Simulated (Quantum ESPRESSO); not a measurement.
# MnIr (P4/mmm) in Quantum ESPRESSO: convergence with SCF threshold

Aim: find how far SCF threshold must go before the results for MnIr settle, at PBE. This setting moves, with any that are tied to it; all else stays.

Everything below comes from runs of Quantum ESPRESSO 7.5. Logs are shortened: lines on timing, memory, paths and dates and some standing lists are left out, and cuts for length are marked.

**1. The crystal as given**

Symmetry: P4/mmm, No. 123, tetragonal system. Conventional cell: a = 2.726 Å, b = 2.726 Å, c = 3.643 Å, α = 90.00°, β = 90.00°, γ = 90.00°. Ir (site symmetry 4/mmm) is surrounded by 8 Mn at 2.65 Å and 4 Ir at 2.73 Å. Around Mn (site symmetry 4/mmm) lie 8 Ir at 2.65 Å and 4 Mn at 2.73 Å.

**2. With SCF threshold 0.001 Ry**

Input file pw.in:

```
&CONTROL
  calculation = 'scf'
  prefix = 'pwscf'
  outdir = './tmp'
  pseudo_dir = './pseudo'
  tprnfor = .true.
  tstress = .true.
  disk_io = 'nowf'
/
&SYSTEM
  ibrav = 0
  nat = 2
  ntyp = 2
  ecutwfc = 96
  nbnd = 27
  occupations = 'smearing'
  smearing = 'mv'
  degauss = 0.00999582
  nspin = 2
  starting_magnetization(1) = 0.0353
  starting_magnetization(2) = 0.2667
/
&ELECTRONS
  conv_thr = 0.001
  electron_maxstep = 120
  mixing_beta = 0.3
/
ATOMIC_SPECIES
Ir   192.2170 Ir.upf
Mn    54.9380 Mn.upf
CELL_PARAMETERS angstrom
   2.7258966415    0.0000000000    0.0000000000
   0.0000000000    2.7258966415    0.0000000000
   0.0000000000    0.0000000000    3.6430000000
ATOMIC_POSITIONS crystal
Ir     0.0000000000    0.0000000000    0.0000000000
Mn     0.5000000000    0.5000000000    0.5000000000
K_POINTS automatic
7 7 5 0 0 0
```

Potentials or basis: unnamed-code NC SR PBE.

Run with:

```console
OMP_NUM_THREADS=1 pw.x -in pw.in > pw.out
```

It took 35 s on 1 thread of Arm Neoverse V2, shared host; peak memory 0.13 GiB.

Results:

| Property | Result |
| --- | --- |
| Free energy | -6654.5308 eV |
| Pressure | 1.9 GPa |
| Band gap on the k mesh | none (metal or under the smearing width) |
| Net moment | 2.74 μB per cell |
| Absolute moment | 3.07 μB per cell |
| Site moments | Ir -0.09; Mn +2.80 μB |
| Valence electrons inside the program's atomic spheres | Ir 14.59; Mn 13.63 |

**3. With SCF threshold 0.0001 Ry**

Changes to pw.in since step 2:

```diff
@@ -23,3 +23,3 @@
 &ELECTRONS
-  conv_thr = 0.001
+  conv_thr = 0.0001
   electron_maxstep = 120
```

Potentials or basis: unnamed-code NC SR PBE.

Run with:

```console
OMP_NUM_THREADS=1 pw.x -in pw.in > pw.out
```

Wall time 41 s (1 thread of Arm Neoverse V2, shared host); peak memory 0.13 GiB.

What came out:

```yaml
Free_energy: -6654.5327 eV
Pressure: 1.1 GPa
Band_gap_on_the_k_mesh: none (metal or under the smearing width)
Net_moment: 2.72 μB per cell
Absolute_moment: 3.07 μB per cell
Site_moments: Ir -0.09; Mn +2.79 μB
Valence_electrons_inside_the_program's_atomic_spheres: Ir 14.58; Mn 13.65
```

**4. With SCF threshold 1e-05 Ry**

Changes to pw.in since step 3:

```diff
@@ -23,3 +23,3 @@
 &ELECTRONS
-  conv_thr = 0.0001
+  conv_thr = 1d-05
   electron_maxstep = 120
```

Run with:

```console
OMP_NUM_THREADS=1 pw.x -in pw.in > pw.out
```

It took 51 s on 1 thread of Arm Neoverse V2, shared host; peak memory 0.13 GiB.

What came out:

| Quantity | Value |
| --- | --- |
| Free energy | -6654.5331 eV |
| Pressure | 0.8 GPa |
| Band gap on the k mesh | none (metal or under the smearing width) |
| Net moment | 2.70 μB per cell |
| Absolute moment | 3.04 μB per cell |
| Site moments | Ir -0.09; Mn +2.77 μB |
| Valence electrons inside the program's atomic spheres | Ir 14.58; Mn 13.64 |

**5. With SCF threshold 1e-06 Ry**

Changes to pw.in since step 4:

```diff
@@ -23,3 +23,3 @@
 &ELECTRONS
-  conv_thr = 1d-05
+  conv_thr = 1d-06
   electron_maxstep = 120
```

Run with:

```console
OMP_NUM_THREADS=1 pw.x -in pw.in > pw.out
```

Wall time 56 s (1 thread of Arm Neoverse V2, shared host); peak memory 0.13 GiB.

Results:

```yaml
Free_energy: -6654.5331 eV
Pressure: 0.5 GPa
Band_gap_on_the_k_mesh: none (metal or under the smearing width)
Net_moment: 2.70 μB per cell
Absolute_moment: 3.04 μB per cell
Site_moments: Ir -0.09; Mn +2.76 μB
Valence_electrons_inside_the_program's_atomic_spheres: Ir 14.58; Mn 13.64
```

**6. With SCF threshold 1e-07 Ry**

Changes to pw.in since step 5:

```diff
@@ -23,3 +23,3 @@
 &ELECTRONS
-  conv_thr = 1d-06
+  conv_thr = 1d-07
   electron_maxstep = 120
```

Potentials or basis: unnamed-code NC SR PBE.

Run with:

```console
OMP_NUM_THREADS=1 pw.x -in pw.in > pw.out
```

Run time: 72 s. Hardware: 1 thread of Arm Neoverse V2, shared host; peak memory 0.13 GiB.

Results (log left out):

| Quantity | Value |
| --- | --- |
| Free energy | -6654.5331 eV |
| Pressure | 0.3 GPa |
| Band gap on the k mesh | none (metal or under the smearing width) |
| Net moment | 2.69 μB per cell |
| Absolute moment | 3.02 μB per cell |
| Site moments | Ir -0.08; Mn +2.75 μB |
| Valence electrons inside the program's atomic spheres | Ir 14.58; Mn 13.64 |

**7. With SCF threshold 1e-08 Ry**

Changes to pw.in since step 6:

```diff
@@ -23,3 +23,3 @@
 &ELECTRONS
-  conv_thr = 1d-07
+  conv_thr = 1d-08
   electron_maxstep = 120
```

Run with:

```console
OMP_NUM_THREADS=1 pw.x -in pw.in > pw.out
```

Wall time 74 s (1 thread of Arm Neoverse V2, shared host); peak memory 0.13 GiB.

It converged, with:

```
Free energy                                           : -6654.5331 eV
Pressure                                              : 0.3 GPa
Band gap on the k mesh                                : none (metal or under the smearing width)
Net moment                                            : 2.69 μB per cell
Absolute moment                                       : 3.02 μB per cell
Site moments                                          : Ir -0.08; Mn +2.75 μB
Valence electrons inside the program's atomic spheres : Ir 14.58; Mn 13.64
```

**8. With SCF threshold 1e-10 Ry**

Changes to pw.in since step 7:

```diff
@@ -23,3 +23,3 @@
 &ELECTRONS
-  conv_thr = 1d-08
+  conv_thr = 1d-10
   electron_maxstep = 120
```

Run with:

```console
OMP_NUM_THREADS=1 pw.x -in pw.in > pw.out
```

Run time: 100 s. Hardware: 1 thread of Arm Neoverse V2, shared host; peak memory 0.13 GiB.

Results (log left out):

* Free energy: -6654.5331 eV
* Pressure: 0.3 GPa
* Band gap on the k mesh: none (metal or under the smearing width)
* Net moment: 2.68 μB per cell
* Absolute moment: 3.02 μB per cell
* Site moments: Ir -0.08; Mn +2.75 μB
* Valence electrons inside the program's atomic spheres: Ir 14.58; Mn 13.64

**9. With SCF threshold 1e-12 Ry**

Changes to pw.in since step 8:

```diff
@@ -23,3 +23,3 @@
 &ELECTRONS
-  conv_thr = 1d-10
+  conv_thr = 1d-12
   electron_maxstep = 120
```

Potentials or basis: unnamed-code NC SR PBE.

Run with:

```console
OMP_NUM_THREADS=1 pw.x -in pw.in > pw.out
```

pw.out:

```text
[... set-up lines left out ...]
     Self-consistent Calculation

     iteration #  1     ecut=    96.00 Ry     beta= 0.30
     Davidson diagonalization with overlap
     ethr =  1.00E-02,  avg # of iterations =  4.6

     Threshold (ethr) on eigenvalues was too large:
     Diagonalizing with lowered threshold

     Davidson diagonalization with overlap
     ethr =  3.83E-04,  avg # of iterations =  1.5

     total energy              =    -489.06617730 Ry
     estimated scf accuracy    <       0.12315641 Ry

     total magnetization       =     2.90 Bohr mag/cell
     absolute magnetization    =     3.03 Bohr mag/cell

     iteration #  2     ecut=    96.00 Ry     beta= 0.30
     Davidson diagonalization with overlap
     ethr =  3.85E-04,  avg # of iterations =  1.5

     total energy              =    -489.06516304 Ry
     estimated scf accuracy    <       0.19814701 Ry

     total magnetization       =     2.98 Bohr mag/cell
     absolute magnetization    =     3.13 Bohr mag/cell

     iteration #  3     ecut=    96.00 Ry     beta= 0.30
     Davidson diagonalization with overlap
     ethr =  3.85E-04,  avg # of iterations =  1.1

     total energy              =    -489.09419706 Ry
     estimated scf accuracy    <       0.03697776 Ry

     total magnetization       =     2.85 Bohr mag/cell
     absolute magnetization    =     3.07 Bohr mag/cell

     iteration #  4     ecut=    96.00 Ry     beta= 0.30
     Davidson diagonalization with overlap
     ethr =  1.16E-04,  avg # of iterations =  1.6
[... 121 lines left out ...]
     total energy              =    -489.09916316 Ry
     estimated scf accuracy    <          1.0E-10 Ry

     total magnetization       =     2.68 Bohr mag/cell
     absolute magnetization    =     3.02 Bohr mag/cell

     iteration # 17     ecut=    96.00 Ry     beta= 0.30
     Davidson diagonalization with overlap
     ethr =  3.18E-13,  avg # of iterations =  2.1

     total energy              =    -489.09916316 Ry
     estimated scf accuracy    <          1.0E-11 Ry

     total magnetization       =     2.68 Bohr mag/cell
     absolute magnetization    =     3.02 Bohr mag/cell

     iteration # 18     ecut=    96.00 Ry     beta= 0.30
     Davidson diagonalization with overlap
     ethr =  1.00E-13,  avg # of iterations =  1.4

     Magnetic moment per site  (integrated on atomic sphere of radius R)
     atom   1 (R=0.401)  charge= 14.5809  magn= -0.0847
     atom   2 (R=0.401)  charge= 13.6445  magn=  2.7472

     End of self-consistent calculation

 ------ SPIN UP ------------

          k = 0.0000 0.0000 0.0000 (  2881 PWs)   bands (ev):

   -70.9621 -59.1968 -28.2153 -27.9703 -27.9703 -27.5884 -27.5467 -27.5467
    11.7723  15.1010  15.4092  18.5735  18.5735  18.9720  20.0835  20.4703
    22.1131  22.3473  22.3473  24.2939  32.9755  33.0848  33.0848  37.8572
    40.6781  41.6785  42.3801

          k = 0.0000 0.0000 0.1497 (  2889 PWs)   bands (ev):

   -70.9619 -59.1969 -28.1759 -27.9579 -27.9579 -27.6365 -27.5594 -27.5594
    12.2990  15.3499  15.6068  18.6581  18.8043  18.8043  20.1818  20.1904
    21.7556  21.7556  21.9780  22.4293  34.2618  34.2618  35.1947  37.4787
    41.3492  41.8811  42.2113

          k = 0.0000 0.0000 0.2993 (  2870 PWs)   bands (ev):

   -70.9618 -59.1971 -28.0910 -27.9360 -27.9360 -27.7356 -27.5818 -27.5818
    13.4968  15.7433  16.0389  18.0438  19.4845  19.4845  19.5895  19.9385
    20.4072  20.5745  20.5745  21.7158  36.9835  36.9835  37.1277  37.1580
    40.6046  40.6046  41.3705

          k = 0.0000 0.1429 0.0000 (  2896 PWs)   bands (ev):

   -70.9581 -59.1940 -28.1896 -27.9969 -27.9609 -27.6272 -27.6049 -27.5475
    12.3086  15.4046  15.7876  18.3397  18.7492  19.1159  19.9374  20.4590
    20.7918  21.5532  22.1664  26.3472  30.6515  33.0784  34.1548  38.5008
    39.2160  42.2671  43.3828

          k = 0.0000 0.1429 0.1497 (  2897 PWs)   bands (ev):
[... 160 lines left out ...]
          k = 0.4286 0.4286 0.0000 (  2934 PWs)   bands (ev):

   -70.9223 -59.1676 -28.1893 -28.1790 -28.0366 -27.8110 -27.7987 -27.6676
    14.8052  15.7369  16.0530  16.1060  20.5012  20.9047  21.7917  21.9600
    22.0306  22.2023  22.3145  24.7388  30.4906  33.1377  33.3983  34.1456
    34.6016  36.0566  42.9730

          k = 0.4286 0.4286 0.1497 (  2916 PWs)   bands (ev):

   -70.9223 -59.1675 -28.1573 -28.1567 -28.0417 -27.8366 -27.8315 -27.6661
    15.0947  16.1852  16.2673  16.3580  19.9318  19.9407  20.5941  21.1277
    21.6393  22.6408  24.4304  26.2578  30.3991  31.4507  32.2233  33.8785
    34.5343  35.9221  42.9008

          k = 0.4286 0.4286 0.2993 (  2920 PWs)   bands (ev):

   -70.9221 -59.1674 -28.1046 -28.0833 -28.0604 -27.9072 -27.8814 -27.6662
    15.6990  16.7220  16.8251  17.4087  18.4750  18.6337  19.9391  20.8439
    20.9556  22.7039  26.5475  28.8520  28.9114  30.4265  31.8266  31.9356
    33.5797  35.6927  44.0124

 ------ SPIN DOWN ----------

          k = 0.0000 0.0000 0.0000 (  2881 PWs)   bands (ev):

   -70.9894 -56.5738 -27.8135 -27.6278 -27.6278 -25.2687 -25.1220 -25.1220
    11.9347  15.6370  15.6890  19.3348  19.3348  21.2409  21.2651  22.8631
    23.6533  23.8247  23.8247  24.5151  33.3754  33.3754  33.8240  37.7746
    41.7400  42.2533  42.4943

          k = 0.0000 0.0000 0.1497 (  2889 PWs)   bands (ev):

   -70.9893 -56.5739 -27.8083 -27.6256 -27.6256 -25.2834 -25.1246 -25.1246
    12.4452  15.8229  15.8719  19.5035  19.5035  20.9682  21.3425  22.2678
    23.0589  23.2462  23.2462  23.5177  34.5970  34.5970  35.9171  37.8195
    41.8310  42.4278  42.4278

          k = 0.0000 0.0000 0.2993 (  2870 PWs)   bands (ev):

   -70.9891 -56.5741 -27.7997 -27.6220 -27.6220 -25.3072 -25.1288 -25.1288
    13.5552  16.0691  16.3159  19.8818  19.8818  19.9680  20.4712  21.5387
    22.3140  22.3140  22.3328  23.2670  37.3167  37.3167  37.6452  37.8715
    41.1135  41.1135  41.5560

          k = 0.0000 0.1429 0.0000 (  2896 PWs)   bands (ev):

   -70.9854 -56.5708 -27.8006 -27.7042 -27.6203 -25.2721 -25.1556 -25.1207
    12.4754  15.8710  16.1549  18.8685  19.5081  20.8688  21.3853  22.1444
    22.8366  23.2597  23.6368  26.9110  31.1086  33.8949  34.5076  38.4650
    39.7508  42.6902  43.4968

          k = 0.0000 0.1429 0.1497 (  2897 PWs)   bands (ev):
[... 160 lines left out ...]
          k = 0.4286 0.4286 0.0000 (  2934 PWs)   bands (ev):

   -70.9497 -56.5429 -27.9766 -27.9762 -27.7080 -25.2702 -25.2578 -25.2553
    15.0936  16.4715  16.5524  16.5863  21.6114  22.3730  23.2423  23.6321
    23.6799  23.8528  23.9739  25.3235  31.1336  33.7849  34.1442  34.5714
    34.9147  36.0608  43.2278

          k = 0.4286 0.4286 0.1497 (  2916 PWs)   bands (ev):

   -70.9496 -56.5428 -27.9730 -27.9722 -27.7134 -25.2725 -25.2609 -25.2608
    15.3156  16.6764  16.6797  17.0863  20.9877  21.0979  22.6902  23.1644
    23.5507  23.9370  25.4497  26.9581  30.9015  32.0542  32.9462  34.2711
    34.9913  36.1904  43.2064

          k = 0.4286 0.4286 0.2993 (  2920 PWs)   bands (ev):

   -70.9495 -56.5427 -27.9679 -27.9650 -27.7223 -25.2746 -25.2698 -25.2673
    15.7402  16.8181  16.9418  18.7119  20.0091  20.0568  21.2555  22.9882
    23.0081  23.9371  27.3589  29.5130  29.5199  31.4665  32.0899  32.4909
    34.1785  36.0435  44.2382

     the Fermi energy is    21.3524 ev

!    total energy              =    -489.09916316 Ry
     estimated scf accuracy    <          9.2E-13 Ry
     smearing contrib. (-TS)   =       0.00008304 Ry
     internal energy E=F+TS    =    -489.09924620 Ry

     The total energy is F=E-TS. E is the sum of the following terms:
     one-electron contribution =    -117.15321571 Ry
     hartree contribution      =      80.59883069 Ry
     xc contribution           =    -123.52968796 Ry
     ewald contribution        =    -329.01517322 Ry

     total magnetization       =     2.68 Bohr mag/cell
     absolute magnetization    =     3.02 Bohr mag/cell

     convergence has been achieved in  18 iterations

     Forces acting on atoms (cartesian axes, Ry/au):

     atom    1 type  1   force =     0.00000000    0.00000000    0.00000000
     atom    2 type  2   force =     0.00000000    0.00000000    0.00000000

     Total force =     0.000000     Total SCF correction =     0.000000

     Computing stress (Cartesian axis) and pressure

          total   stress  (Ry/bohr**3)                   (kbar)     P=        3.24
   0.00014712   0.00000000   0.00000000           21.64        0.00        0.00
   0.00000000   0.00014712   0.00000000            0.00       21.64        0.00
   0.00000000   0.00000000  -0.00022825            0.00        0.00      -33.58

=------------------------------------------------------------------------------=
   JOB DONE.
=------------------------------------------------------------------------------=
```

It took 1.7 min on 1 thread of Arm Neoverse V2, shared host; peak memory 0.13 GiB.

What came out:

```yaml
Free_energy: -6654.5331 eV
Pressure: 0.3 GPa
Band_gap_on_the_k_mesh: none (metal or under the smearing width)
Net_moment: 2.68 μB per cell
Absolute_moment: 3.02 μB per cell
Site_moments: Ir -0.08; Mn +2.75 μB
Valence_electrons_inside_the_program's_atomic_spheres: Ir 14.58; Mn 13.64
```

**10. Summary**

```tsv
SCF threshold	energy less the tightest run, at zero smearing (meV/atom)	pressure (GPa)	absolute moment (μB)	SCF cycles	CPU time (s)	peak memory (GiB)
0.001 Ry	1.14	1.87	3.07	5	35	0.13
0.0001 Ry	0.21	1.11	3.07	6	41	0.13
1e-05 Ry	0.03	0.83	3.04	8	51	0.13
1e-06 Ry	0.01	0.50	3.04	9	56	0.13
1e-07 Ry	0.00	0.32	3.02	12	72	0.13
1e-08 Ry	0.00	0.34	3.02	13	74	0.13
1e-10 Ry	0.00	0.32	3.02	17	100	0.13
1e-12 Ry	0.00	0.32	3.02	18	100	0.13
```

Against the tightest run, the energy stays within 1 meV/atom from 0.0001 Ry on; the pressure stays within 0.1 GPa from 1e-07 Ry on; the absolute moment stays within 0.02 μB from 1e-06 Ry on. The tightest run that finished is the yardstick and may itself not be fully converged.
